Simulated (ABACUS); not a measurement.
SiC (Moissanite 3C): single point with PBE

**The experiment to reproduce.**

From “Insight into the structural, elastic and electronic properties of a new orthorhombic 6O-SiC polytype”, 2020, pmc:7200658, for a bulk crystal of SiC: band gap 2.4 eV (indirect).

Crystal: SiC (Moissanite 3C).

```
Si C
1.0
     0.00000    2.17900    2.17900
     2.17900    0.00000    2.17900
     2.17900    2.17900    0.00000
Si C
1 1
Direct
  0.00000 0.00000 0.00000
  0.75000 0.75000 0.75000
```

```json
{"Program": "ABACUS 3.10.1", "Task": "single point", "Functional": "PBE", "Potentials or basis": "PseudoDojo NC FR 0.4 PBE standard", "Cutoff": "1361 eV", "Density cutoff": "5442 eV", "Basis": "DZP LCAO (the cutoffs set its grid)", "k mesh": "6 × 6 × 6", "Occupations": "fermi-dirac, width 0.05 eV", "Spin": "spin-orbit coupling, no magnetisation", "Radial cutoff of the potentials (pseudo_rcut)": "7 bohr", "Orbital files": "Si Si_confined-atom_7au_2s2p1d.orb, C C_confined-atom_6au_2s2p1d.orb", "SCF threshold on the density": "1e-07", "Max SCF steps": "100", "Eigensolver": "genelpa", "Mixing": "broyden", "Mixing share": "0.4", "Symmetry key": "0", "Bands": "28"}
```

The pressure is 7.4 GPa, the band gap on the k mesh is 1.36 eV, indirect (least direct gap 4.57 eV) and the mulliken charges are Si +0.27; C -0.27 e.

It took 38 s on 4 MPI ranks on AMD EPYC (Zen 3) (shared host), peak memory 0.48 GiB a rank.

A measured gap of SiC is 2.4 eV (indirect; quoted in “Insight into the structural, elastic and electronic properties of a new orthorhombic 6O-SiC polytype”, 2020, pmc:7200658); the calculated 1.36 eV misses it by -1.04 eV. The value is that of PBE in an atomic basis (PseudoDojo NC FR 0.4 PBE standard, DZP LCAO (the cutoffs set its grid)), whose error adds to the functional's, on a finite k mesh, which can miss the band edges, without temperature or zero-point motion. Semilocal functionals fall short of measured gaps as a rule.

Caveat: the atomic orbitals were generated for these runs and aren't a published set; Mulliken charges move with the basis; the basis of atomic orbitals isn't converged, which shifts pressures, moduli and gaps.
